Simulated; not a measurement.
**HfO₂: how the phase sets the permittivity**

Plane-wave DFT, PBEsol, scalar-relativistic PAW potentials, cutoff 420 eV, no spin-orbit coupling; no spin polarisation. Each structure of HfO₂ was relaxed within its symmetry; other phases aren't compared here. ε∞ and ε0 (at fixed strain) come from linear response and are means of the diagonal.

| space group | atoms in cell | V (Å³/atom) | gap on mesh (eV) | ε∞ | lowest optical mode at Γ (cm⁻¹) |
| --- | --- | --- | --- | --- | --- |
| Fm-3m | 3 | 10.69 | 3.69 | 5.38 | 236 |
| P2_1/c | 12 | 11.43 | 3.97 | 4.95 | 116 |

Question: Order them by energy. Which have a polar axis, which are stable at Γ, and what static permittivity does each have?

Answer: P2_1/c 0 meV/atom, no unique polar axis, stable at Γ, ε0 = 18.2; Fm-3m 72 meV/atom, no unique polar axis, stable at Γ, ε0 = 36.8. ε0 spans 18.2 to 36.8 while ε∞ spans 4.9 to 5.4: the lattice part is what the phase changes most. Stability at Γ doesn't rule out soft modes elsewhere in the zone; Kohn–Sham gaps are too small and ε∞ as a rule too large. In thin films and nanowires, surface energy, strain and dopants can hold a phase that lies tens of meV per atom above the lowest. Meshes differ between cells, which leaves about 2 meV/atom open.

Cost: about 77 core-minutes for the runs cited, on Arm Neoverse V1 (shared hosts).